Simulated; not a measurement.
# PtSe2 (Sudovikovite) (P-3m1): further runs, part 2 of 2

Earlier steps stand in the parts before.

### 4 Single point, PBE

Input file input.yaml:

```yaml
crystal:
  lattice:
    - [3.724, 0.0, 0.0]
    - [-1.862, 3.2250786037, 0.0]
    - [0.0, 0.0, 5.062]
  atoms:
    - { symbol: Pt, position: [0.0, 0.0, 0.0] }
    - { symbol: Se, position: [0.6666666667, 0.3333333333, 0.75] }
    - { symbol: Se, position: [0.3333333333, 0.6666666667, 0.25] }
hamiltonian:
  xc: pbe
  pseudopotentials: { kind: paw }
kpoints:
  mp_grid: { grid: [8, 8, 5] }
scf:
  occupations: { method: gaussian, width: 0.012 }
output:
  forces: true
  stress: true
  eigenvalues: true
```

Potentials or basis: built-in PAW.

Started as:

```sh
dft run input.yaml --threads 2 --pin off --max-ram 5632MiB --backend cpu --events-out ev --progress --plain --runs-dir out
```

Standard output:

```text
Warning: RAYON_NUM_THREADS=2 ignored (pool sized by the plan → 2); use --threads N
Engine: dft, x86_64-unknown-linux-gnu
Pseudopotentials: kind: paw
Pseudopotential: Pt, paw, valence charge 18, recommended cutoff 420 eV (normal), Pt.paw
Pseudopotential: Se, paw, valence charge 16, recommended cutoff 420 eV (normal), Se.paw
Functional definition: PBE
  parameter kappa = 0.804
[... 49 lines left out ...]
  atom   1  Pt    -0.00000000    -0.00000000     0.00000000
  atom   2  Se     0.00000000    -0.00000000    -0.56985196
  atom   3  Se    -0.00000000     0.00000000     0.56985196
  max |Σ_I F_I| component: 1.16e-18 eV/Å
--- Stress (GPa, compression-positive) ---
        7.898020       0.000000      -0.000000
        0.000000       7.898020       0.000000
       -0.000000       0.000000       6.171606
  P = ⅓ Tr σ = 7.3225 GPa (73.225 kbar)
--- Band table (eV; the first three rows and the last of 40) ---
  k-point 0: bands = ["-86.2523", "-40.5042", "-40.5042", "-40.4105", "-35.2302", "-35.2302", "-35.2279", "-35.2279", "-35.2116", "-35.2116", "-35.2067", "-35.2067", "-35.2010", "-35.2008", "-2.4012", "0.4257", "6.1102", "6.8139", "6.8139", "9.2702", "9.2702", "10.7168", "12.2428", "12.2428", "13.7244", "14.7781", "14.7781", "16.9297", "17.5312", "20.6149"]
  k-point 1: bands = ["-86.2523", "-40.5042", "-40.5042", "-40.4105", "-35.2302", "-35.2302", "-35.2279", "-35.2279", "-35.2113", "-35.2113", "-35.2071", "-35.2071", "-35.2011", "-35.2007", "-2.2552", "0.0780", "6.6286", "6.8319", "6.8319", "9.2589", "9.2589", "10.6830", "12.0771", "12.0771", "12.8791", "15.0667", "15.0667", "17.2385", "18.3690", "20.4747"]
  k-point 2: bands = ["-86.2523", "-40.5042", "-40.5042", "-40.4105", "-35.2301", "-35.2301", "-35.2280", "-35.2280", "-35.2105", "-35.2105", "-35.2079", "-35.2079", "-35.2011", "-35.2006", "-1.9141", "-0.5433", "6.8616", "6.8616", "7.6290", "9.2421", "9.2421", "10.4711", "11.7565", "11.8458", "11.8458", "15.5388", "15.5388", "17.9555", "19.4760", "20.1592"]
  k-point 39: bands = ["-86.2520", "-40.5126", "-40.5100", "-40.4098", "-35.2297", "-35.2294", "-35.2289", "-35.2281", "-35.2106", "-35.2092", "-35.2088", "-35.2085", "-35.2005", "-35.2004", "-0.4457", "-0.3132", "6.3762", "6.9041", "7.4759", "8.4637", "8.8075", "9.5199", "9.6653", "10.7404", "11.0030", "14.8019", "15.3073", "19.1688", "20.2214", "21.0543"]
```

Run time: 3.5 s. Hardware: 2 threads of Intel Xeon at 2.50GHz (Skylake/Cascade Lake), shared host; peak memory 0.4 GiB.

Results:

| Quantity | Value |
| --- | --- |
| Free energy | -23462.2528 eV |
| Pressure | 7.3 GPa |
| Largest force | 0.570 eV/Å |
| Band gap on the k mesh | none (metal or under the smearing width) |

Forces in eV/Å, atoms in the order of the input:
```
Pt   0.000  0.000  0.000
Se   0.000  0.000 -0.570
Se   0.000  0.000  0.570
```

Stress tensor (GPa, compression positive):
```
7.90 0.00 0.00
0.00 7.90 0.00
0.00 0.00 6.17
```

Levels at points of the mesh, in eV from the Fermi level:
```
            k point  band 21  band 22  band 23  band 24  band 25  band 26  band 27  band 28  band 29  band 30
 (0.00, 0.00, 0.00)    -4.15    -2.71    -1.18    -1.18     0.30     1.35     1.35     3.50     4.11     7.19
(0.00, -0.50, 0.00)    -3.82    -3.66    -3.64    -3.56    -3.10     0.56     2.25     4.68     5.73     7.01
```

Spin-orbit coupling is left out, which matters for the levels of Pt.

### 5 Relaxation of cell and atoms, revPBE+D3(BJ)

input.yaml: that of step 4 with these lines changed.

```diff
@@ -10,4 +10,5 @@
 hamiltonian:
-  xc: pbe
+  xc: revpbe
   pseudopotentials: { kind: paw }
+  dispersion: d3bj
 kpoints:
@@ -15,3 +16,3 @@
 scf:
-  occupations: { method: gaussian, width: 0.012 }
+  occupations: { method: fermi_dirac, width: 0.05 }
 output:
@@ -19,2 +20,5 @@
   stress: true
-  eigenvalues: true
+relax:
+  f_tol: 0.01
+  max_steps: 40
+  cell: { stress_tol: 0.05 }
```

Potentials or basis: built-in PAW.

Started as:

```sh
dft run input.yaml --threads 2 --pin off --max-ram 5632MiB --backend cpu --events-out ev --progress --plain --runs-dir out
```

Standard output:

```text
Warning: RAYON_NUM_THREADS=2 ignored (pool sized by the plan → 2); use --threads N
[... 4 set-up lines as earlier in the session ...]
Functional definition: revPBE
  parameter kappa = 1.245
[... 3 set-up lines as earlier in the session ...]
Crystal: 3 atoms, lattice volume = 60.796 Å³
Basis set: ecut = 420 eV, 1205 PW (Γ), exchange–correlation on 50×50×72 points (8 copies of the dense FFT grid, shifted against one another)
Bands: 30, of which v1, the nominal top of the filled ones, is band 25 counted from 1 (24 counted from 0)
[... 2 set-up lines as earlier in the session ...]
k-points: 40 of 320
[... 3 set-up lines as earlier in the session ...]
PAW frozen core: Pt, regenerated for the run's functional, and the local potential with it (the file was generated under x = pbe(κ = 0.804, μ = 0.2195149727645171), c = pbe(β = 0.06672455060314922))
PAW frozen core: Se, regenerated for the run's functional, and the local potential with it (the file was generated under x = pbe(κ = 0.804, μ = 0.2195149727645171), c = pbe(β = 0.06672455060314922))
[... 2 set-up lines as earlier in the session ...]
[... 76 lines left out ...]
SCF converged after 7 iterations
Free energy (F): -23483.432083 eV
Harris-Foulkes:  -23483.432083 eV  (|F-HF|=7.28e-12)
Internal energy: -23483.428963 eV  (E = F + TS)
E sigma→0 (E₀):  -23483.430523 eV
Entropy (-TS):   -0.003119 eV (-1.040 meV/atom)
Fermi energy:    14.481875 eV
--- Per-component energies (eV) ---
  E_band       = -901.336322
  E_kinetic    = 875.776670
  E_local      = -6272.848785  (includes V_loc(G=0)·N_el)
  E_nonlocal   = -992.736878
  E_hartree    = 2919.744391
  E_xc         = -471.636792
  E_vxc        = -500.622141  (∫ρ·V_xc dr)
  E_paw        = -13295.681288  (= ΣΔE_a)
  E_vpaw       = 149.606941  (= ΣTr[D̂ρ^β])
  E_aug_tail   = -0.000998  (compensation charges beyond the density's cutoff)
  E_ewald      = -6242.667751
  E_disp       = -2.955661  (pairwise vdW)
  E_core_change = -0.421872  (= ΣΔE_core)
  E_smearing   = -0.003119  (= −TS)
  E_closure    = 0.000000  (closes the sum)
  Σ components = -23483.432083   (vs F -23483.432083, Δ=0.00e0)
--- Forces (eV/Å), atoms counted from 1 ---
  atom   1  Pt     0.00000000    -0.00000000     0.00000000
  atom   2  Se    -0.00000000     0.00000000     0.00217988
  atom   3  Se     0.00000000    -0.00000000    -0.00217988
  max |Σ_I F_I| component: 1.16e-18 eV/Å
--- Stress (GPa, compression-positive) ---
        0.001858      -0.000000      -0.000000
       -0.000000       0.001858      -0.000000
        0.000000      -0.000000       0.006738
  P = ⅓ Tr σ = 0.0035 GPa (0.035 kbar)
--- Relaxed structure (5 steps of the walk, 5 accepted, 1 SCFs on fresh bases) ---
  F+E_penalty+E_count = -23483.43208259 eV   max|allowed force component| = 2.180e-3 eV/Å   (the final SCF, on the basis selected at the relaxed cell)
  cell:  # Å, volume = 57.3429 Å³
    - [3.756171686865099, 5.228815469973993e-33, 7.174421226243385e-33]
    - [-1.8780858434325496, 3.2529401018010238, -4.21906461712614e-33]
    - [1.057857823654711e-32, 3.140515413974924e-33, 4.69307974008534]
  atoms:
    - { symbol: Pt, position: [3.081612993588598e-34, 4.3129162888785005e-35, 9.138540634673024e-19] }
    - { symbol: Se, position: [0.6666666666666666, 0.3333333333333333, 0.7271281434630327] }
    - { symbol: Se, position: [0.3333333333333333, 0.6666666666666666, 0.2728718565369673] }
```

Wall time 22 s (2 threads of Intel Xeon at 2.50GHz (Skylake/Cascade Lake), shared host); peak memory 0.42 GiB.

What came out:

- Free energy: -23483.4321 eV
- Relaxed volume: 19.11 Å³/atom
- Relaxed cell: a = 3.756 Å, b = 3.756 Å, c = 4.693 Å, α = 90.00°, β = 90.00°, γ = 120.00°
- Space group after relaxing (to 0.05 Å): P-3m1 (No. 164)
- Energy gained by relaxing: 32.7 meV/atom
- Ionic steps: 6
- Pressure after relaxing: 0.0 GPa

Forces on the atoms (eV/Å):
```
Pt   0.000  0.000  0.000
Se   0.000  0.000  0.002
Se   0.000  0.000 -0.002
```

The path:
| step | energy change (eV) | largest force (eV/Å) | volume (Å³) |
| --- | --- | --- | --- |
| 1 | 0.0000 | 0.6893 | 60.80 |
| 2 | -0.0395 | 0.6683 | 56.71 |
| 3 | -0.0915 | 0.0695 | 58.44 |
| 4 | -0.0987 | 0.0148 | 57.41 |
| 5 | -0.0988 | 0.0020 | 57.34 |
| 6 | -0.0981 | 0.0022 | 57.34 |

Final structure:
```
Pt Se
1.0
     3.75617    0.00000    0.00000
    -1.87809    3.25294    0.00000
     0.00000    0.00000    4.69308
Pt Se
1 2
Direct
  0.00000 0.00000 0.00000
  0.66667 0.33333 0.72713
  0.33333 0.66667 0.27287
```

Caveat: the plane-wave basis is chosen anew once the cell has moved, so the energies of steps on either side of that aren't comparable; the PAW data sets come from PBE, with cores solved anew for the run's functional, which leaves a small shift of forces and pressure.

### 6 Relaxation of cell and atoms, revPBE+D4

input.yaml: that of step 5 with these lines changed.

```diff
@@ -12,3 +12,3 @@
   pseudopotentials: { kind: paw }
-  dispersion: d3bj
+  dispersion: d4
 kpoints:
```

Potentials or basis: built-in PAW.

Started as:

```sh
dft run input.yaml --threads 2 --pin off --max-ram 5632MiB --backend cpu --events-out ev --progress --plain --runs-dir out
```

Wall time 26 s (2 threads of Intel Xeon at 2.50GHz (Skylake/Cascade Lake), shared host); peak memory 0.42 GiB.

The run converged. Its results:

```yaml
Free_energy: -23483.2667 eV
Relaxed_volume: 19.28 Å³/atom
Relaxed_cell: a = 3.760 Å, b = 3.760 Å, c = 4.725 Å, α = 90.00°, β = 90.00°, γ = 120.00°
Space_group_after_relaxing_to_0.05_Å: P-3m1 (No. 164)
Energy_gained_by_relaxing: 28.5 meV/atom
Ionic_steps: 7
Pressure_after_relaxing: 0.0 GPa
```

Step by step:
```csv
step,energy change (eV),largest force (eV/Å),volume (Å³)
1,0.0000,0.6950,60.80
2,-0.0228,0.7172,56.89
3,-0.0789,0.0512,59.05
4,-0.0854,0.0144,58.21
5,-0.0861,0.0019,57.80
6,-0.0861,0.0015,57.84
7,-0.0855,0.0013,57.84
```

Final structure:
```yaml
crystal:
  lattice:
    - [3.75979, 0.00000, 0.00000]
    - [-1.87989, 3.25607, 0.00000]
    - [0.00000, 0.00000, 4.72504]
  atoms:
    - { symbol: Pt, position: [0.00000, 0.00000, 0.00000] }
    - { symbol: Se, position: [0.66667, 0.33333, 0.72829] }
    - { symbol: Se, position: [0.33333, 0.66667, 0.27171] }
```

Caveat: the plane-wave basis is chosen anew once the cell has moved, so the energies of steps on either side of that aren't comparable; the PAW data sets come from PBE, with cores solved anew for the run's functional, which leaves a small shift of forces and pressure.

### 7 Summary

| task | level | cell | smearing | gap on the mesh (eV) | pressure (GPa) | relaxed volume (Å³/atom) | largest force (eV/Å) |
| --- | --- | --- | --- | --- | --- | --- | --- |
| single point | PBE | as given | gaussian 0.015 eV | none | 7.3 | - | 0.57 |
| relaxation of cell and atoms | BLYP | relaxed | fermi-dirac 0.05 eV | 1.29 | 0.0 | 38.49 | - |
| single point | PBE | as given | gaussian 0.012 eV | none | 7.3 | - | 0.57 |
| relaxation of cell and atoms | revPBE+D3(BJ) | relaxed | fermi-dirac 0.05 eV | - | 0.0 | 19.11 | - |
| relaxation of cell and atoms | revPBE+D4 | relaxed | fermi-dirac 0.05 eV | - | 0.0 | 19.28 | - |

Alike in all rows: potentials or basis built-in PAW; no spin polarisation; k mesh 8 × 8 × 5; cutoff (eV) 420.

Caveats: the plane-wave basis is chosen anew once the cell has moved, so the energies of steps on either side of that aren't comparable (some runs); the PAW data sets come from PBE, with cores solved anew for the run's functional, which leaves a small shift of forces and pressure (some runs); the volume moved by over 15 % (some runs); odd divisions of the mesh miss points on the zone boundary, where band edges often lie, so the gap on the mesh can be too wide (some runs); spin-orbit coupling is left out, which moves the levels of the heavy elements (some runs); the volume moved by +90 % from the deposited cell, more than functionals usually miss (some runs).

Absolute energies hang on the potentials; compare differences alone.
